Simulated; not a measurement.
**CF₂ on several surfaces: where does it stick?**

Plane-wave DFT, PBE+D3(BJ), scalar-relativistic PAW potentials, cutoff 420 eV, no spin-orbit coupling; no spin polarisation. One CF₂ on the relaxed slab of each surface, relaxed from 2 starts; the lowest end is kept. E_ads counts from the clean slab and the free molecule, negative is bound, no zero-point or thermal terms.

| surface | area per molecule (Å²) | slab thickness (Å) |
| --- | --- | --- |
| ZnO (P6_3mc)(100), top plane ZnO | 34 | 6.6 |
| TaN (Fm-3m)(100), top plane TaN | 38 | 4.4 |
| CoSi₂ (Fm-3m)(111), top plane Si | 49 | 4.6 |
| Si (Fd-3m)(100), top plane Si in dimers | 59 | 6.8 |
| Si₃N₄ (P6_3/m)(100), top plane Si closed with OH | 44 | 5.4 |

Question: Order the surfaces by binding, and say what becomes of the molecule.

Answer:
| surface | E_ads (eV) | ends as | lowest atom over the slab (Å) |
| --- | --- | --- | --- |
| TaN (Fm-3m)(100), top plane TaN | -2.66 | one piece | 1.58 |
| Si (Fd-3m)(100), top plane Si in dimers | -2.44 | one piece | 1.06 |
| ZnO (P6_3mc)(100), top plane ZnO | -2.25 | one piece | 0.97 |
| CoSi₂ (Fm-3m)(111), top plane Si | -1.99 | one piece | 1.23 |
| Si₃N₄ (P6_3/m)(100), top plane Si closed with OH | -0.38 | one piece | 0.34 |

Question: What does that mean for selective growth or etching at 500 K?

Answer: Where it stays in one piece the residence time is τ = 10⁻¹³ s × exp(−E_ads/k_BT): TaN (Fm-3m)(100), top plane TaN 10^14 s, Si (Fd-3m)(100), top plane Si in dimers 10^12 s, ZnO (P6_3mc)(100), top plane ZnO 10^10 s, CoSi₂ (Fm-3m)(111), top plane Si 10^7 s, Si₃N₄ (P6_3/m)(100), top plane Si closed with OH 10^-9 s. Times of over a second mean that it doesn't desorb within a process step: it stays, reacts or is displaced. The spread of 2.28 eV between the strongest and the weakest surface is 53 k_BT, which favours TaN (Fm-3m)(100), top plane TaN. Selectivity in a process also hangs on barriers, coverage, defects and the groups that really cover the surface; few starts were tried, so lower ends can exist.

Spin-orbit coupling, left out, matters for the members with heavy elements. Spin was left out for CoSi₂ (Fm-3m)(111), top plane Si, where a magnetic state may lie lower. Slabs are thin, meshes coarse (errors of a tenth or two of an eV), and their faces ideal or simply closed, not reconstructed as in a reactor.

Cost: about 250 core-minutes for the runs cited, on Intel Xeon 6975P-C (Granite Rapids), Intel Xeon Processor @ 2.70GHz, Intel Xeon Platinum 8259CL (Skylake/Cascade Lake) (shared hosts).